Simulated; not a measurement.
What does this script print? It uses an electronic-structure code through its Python package.

Input file `POSCAR`:
```text
MnGe2
1.0
  -2.99733483    2.99733483    2.50025332
   2.99733483   -2.99733483    2.50025332
   2.99733483    2.99733483   -2.50025332
Mn Ge
2 4
Direct
   0.75000000    0.75000000    0.00000000
   0.25000000    0.25000000    0.00000000
   0.65855081    0.15855082    0.81710163
   0.15855082    0.34144918    0.50000000
   0.84144918    0.65855082    0.50000000
   0.34144919    0.84144918    0.18289837
```

`plan.py`
```python
import dft as az
from ase.io import read

XC = 'pbesol'
MESH = (4, 4, 4)
FILLING = 'cold'
CUTOFF_EV = 260
TOLERANCE = 1e-05

atoms = read('POSCAR', format='vasp')
crystal = az.Crystal.from_ase(atoms).moments(Mn=2.8)

setup = (
    crystal.calculation()
    .functional(XC)
    .spin(az.SpinTreatment.COLLINEAR)
    .kpoints(mesh=MESH, center='monkhorst-pack')
    .occupations(FILLING, width=20 * az.meV)
    .basis(CUTOFF_EV)
    .scf(tolerance=TOLERANCE, self_checks='high')
)
session = setup.session()
print('features:', ', '.join(session.active_features))
print('SCF threshold (eV):', session.dr2_threshold)
planned = session.plan(dry_run=True)
told = planned.describe()
for name in ('ecut_ev', 'ecutrho_ev', 'n_bands', 'nominal_top_band', 'n_pw_range', 'fft_dense', 'fft_smooth', 'n_sym_ops', 'cell_volume_ang3'):
    print(f'{name:18s} {told[name]}')
print('irreducible k-points and weights')
for k, weight in zip(told.kpoints_frac, told.kweights):
    print(f'  {k[0]:8.4f} {k[1]:8.4f} {k[2]:8.4f}  {weight:.5f}')
```

Running `python plan.py` prints:
```text
DeckWarning: basis.ecutwfc = 260 eV is below the records' recommended 420 eV, and the density's cutoff is lower with it unless basis.ecutrho_ratio is high enough to keep the records' density cutoff: compare with a run at a higher cutoff
features: AnyPaw, Paw, PbeFamilyXc, ShiftedKMesh, FractionalOccupations, ColdSmearing, CollinearSpin
SCF threshold (eV): 1e-05
ecut_ev            260.0
ecutrho_ev         1040.0
n_bands            55
nominal_top_band   43
n_pw_range         [846, 864]
fft_dense          [27, 27, 27]
fft_smooth         [25, 25, 25]
n_sym_ops          16
cell_volume_ang3   89.849264155128
irreducible k-points and weights
    0.1250   0.1250   0.1250  0.12500
    0.1250   0.1250   0.3750  0.06250
    0.1250   0.1250  -0.1250  0.03125
    0.1250   0.3750   0.1250  0.12500
    0.1250   0.3750  -0.3750  0.12500
    0.1250  -0.3750   0.3750  0.12500
    0.1250  -0.3750  -0.3750  0.12500
    0.1250  -0.1250   0.1250  0.06250
    0.1250  -0.1250   0.3750  0.12500
    0.3750   0.3750  -0.3750  0.03125
    0.3750  -0.3750   0.3750  0.06250
```
(Warnings from the package without file and line.)

The structure comes from a database and needn't be a stable phase.

Time and hardware: the run behind this (6 atoms in its input) took 1.1 s of wall time on one thread of Intel Xeon at 2.6 GHz (Ice Lake). The host was shared with other jobs. The program was a development build.
